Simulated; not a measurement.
# CaCuGe: strain energy, fitted

CaCuGe, P-6m2, a = 4.313 Å, c = 3.769 Å. The structure is a Materials Project entry; whether it is the stable form wasn't checked. The program: PBE, PAW, 420 eV, Γ-centred 12×12×12 mesh on 3 atoms, Gaussian smearing 0.10 eV; no spin polarisation. Series: equal strain along all axes, cell held, atoms fixed by symmetry; x is the strain in per cent. y is the free energy over the unstrained cell, V0 = 20.244 Å³/atom.

| x (%) | y (meV/atom) |
| --- | --- |
| -6.0 | 159.69 |
| -4.0 | 66.00 |
| -2.0 | 15.39 |
| 0.0 | 0.00 |
| 2.0 | 13.25 |
| 4.0 | ? |
| 6.0 | 104.64 |

Q: Fit y = c2 x² + c3 x³ to the other rows, turn c2 into a modulus, and predict the missing energy.

A: Least squares on the rows shown. y = 3.6654 x² − 0.12691 x³. In eV per unit strain² c2 is 36.65; the stiffness is B for this strain (E = 9/2 B V0 ε², shape held): 2 × 36.65 × 160.2 / (9 × 20.244) = 64 GPa. At x = 4.0 the fit asked for gives 50.52 meV/atom. The run gave 49.66 meV/atom, so the fit is 0.86 meV/atom too high, within twice the rms miss on the fitted rows (0.43 meV/atom).

Cost: 7 of the runs behind this (PBE single point; inputs of 3 atoms) took 20 to 30 s of wall time each (median 25 s), on one thread (processor not recorded). Launch command: `dft run input.yaml --threads 1 --pin off --max-ram 1331MiB --backend cpu --events-out ev --progress --plain --runs-dir out`. The program was a development build.
